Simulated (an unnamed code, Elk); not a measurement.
**What spin–orbit coupling does to the bands of NbRu**

```
Nb Ru
1.0
     3.00000    0.00000    0.00000
     0.00000    3.00000    0.00000
     0.00000    0.00000    3.38000
Nb Ru
1 1
Direct
  0.00000 0.00000 0.00000
  0.50000 0.50000 0.50000
```

Atom numbers follow the list: Nb1, Ru2.

The cell comes from COD entry 1538200, which wasn't checked; take it as a given geometry.

Spin polarisation is left out, and whether a magnetic state lies lower isn't shown here.

All numbers are computed: DFT, PBE, all-electron APW+lo, Dirac cores, scalar-relativistic bands (Elk 11.2.3 with local patches); DFT, PBE, all-electron APW+lo, Dirac cores, scalar-relativistic bands with second-variational spin-orbit coupling (Elk 11.2.3 with local patches).

The runs use a Γ-centred 10×10×9 k mesh, Fermi–Dirac smearing of 0.0272 eV, R·Kmax = 8 on the mean sphere radius, lmax = 10, no spin polarisation; the unnamed code's LAPW agrees with Elk's plain run of this crystal in finding no gap (where the two part, Elk's levels and gaps are left out).

Levels between -8 and 5 eV, each run counted from its own valence-band top where it has a gap, else its Fermi level. Scalar levels are listed once for both spins; with the coupling every spinor state is counted. Levels near the edges of the range can cross them.

Task: At Γ (0.000, 0.000, 0.000) the scalar-relativistic levels are -7.51, -5.94, -5.68, -2.37 (×2), -1.36, 0.24, 1.71, 3.82, 4.01 (×2). What are they with spin–orbit coupling?

Result: -7.51 (×2), -5.95 (×2), -5.69 (×2), -2.44 (×2), -2.33 (×2), -1.36 (×2), 0.25 (×2), 1.71 (×2), 3.78 (×2), 3.94 (×2), 4.10 (×2).

Task: At X (0.000, 0.500, 0.000) the scalar-relativistic levels are -4.01, -3.72, -3.55, -2.51, -2.16, -1.86, -1.11, -0.94, 0.25, 1.97, 2.18. What are they with spin–orbit coupling?

Result: -4.02 (×2), -3.72 (×2), -3.56 (×2), -2.53 (×2), -2.16 (×2), -1.86 (×2), -1.10 (×2), -0.94 (×2), 0.25 (×2), 1.97 (×2), 2.18 (×2).

Task: At R (0.000, 0.500, 0.500) the scalar-relativistic levels are -5.75, -5.52, -3.43, -3.40, -0.88, 0.76 (×2), 1.13, 1.33, 3.66, 3.97, 4.33. What are they with spin–orbit coupling?

Result: -5.76 (×2), -5.52 (×2), -3.46 (×2), -3.39 (×2), -0.88 (×2), 0.69 (×2), 0.83 (×2), 1.14 (×2), 1.33 (×2), 3.65 (×2), 3.97 (×2), 4.33 (×2).

Wall-clock times with 2 atoms in the input: unnamed code, 33 s, on one thread (processor not recorded). Time covers all that its run computed. The unnamed code was a development build.
